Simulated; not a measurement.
Method: DFT PBE, scalar-relativistic, plane waves, PAW. All cells share a 420 eV cutoff and Γ-centred k meshes spaced about 0.3 Å⁻¹ or finer (0.25 for metals, 2π included). No spin polarisation.

All energies are static (0 K, no zero-point motion).

Two forms of YC₂ were relaxed alike.

1. Space group I4/mmm (No. 139), tetragonal, a = 3.678 Å, c = 6.192 Å. Y is surrounded by 2 C at 2.45 Å and 8 C at 2.68 Å; around C lie 1 C at 1.30 Å, 1 Y at 2.45 Å and 4 Y at 2.68 Å.

2. Space group C2/m (No. 12), monoclinic, a = 7.063 Å, b = 3.650 Å, c = 7.018 Å, β = 107.0°. Y is surrounded by 1 C at 2.36 Å and 8 C at 2.55–2.79 Å; C on its first site is surrounded by 1 C at 1.27 Å, 2 Y at 2.55 Å and 2 Y at 2.70–2.79 Å; around C on its second site lie 1 C at 1.32 Å, 1 Y at 2.36 Å and 4 Y at 2.62–2.67 Å.

**Question.** Which would you expect to be lower, and how large is the difference?

**Answer.** Cell 1 is lower, by 36 meV/atom. Cell 1 has the CaC2 type, space group I4/mmm (No. 139), 14.0 Å³/atom and no gap on its mesh; cell 2 has space group C2/m (No. 12), 14.4 Å³/atom and no gap. Counting C atoms around Y (those within 1.25 times the shortest such distance or 1.15 times the sum of covalent radii, 1.27 where that leaves under three; a plus sign parts nearer from farther groups), cell 1 has Y 2+8 and cell 2 has Y 9. Cell 1 and cell 2 both hold C–C pairs. The denser one is the lower, and pressure would at first widen the difference. Both come from trial cells of a structure search. Cell 1 has the structure into which a cell as deposited in COD relaxes.

Trial moments fell under 0.15 μB along the way in I4/mmm and C2/m; another start might hold them. With atoms moved at random, cell 1 came back. Cell 2 had no clear such test and can be a saddle point.

Wall times, where recorded: PBE single point (4 runs, 3 to 6 atoms), 3.9 to 24 s each on one thread; PBE cell relaxation (4 runs, 3 to 6 atoms), 31 s to 1.8 min each on one thread; PBE phonon run, 31 min on 3 threads. They ran on Intel Xeon Platinum 8488C (Sapphire Rapids). Launch command of the longest: `dft run input.yaml --threads 3 --pin off --max-ram 7680MiB --backend cpu --events-out ev --progress --plain --runs-dir out`. The times give a sense of scale, and aren't a controlled comparison. The hosts were shared with other jobs. The program was a development build.
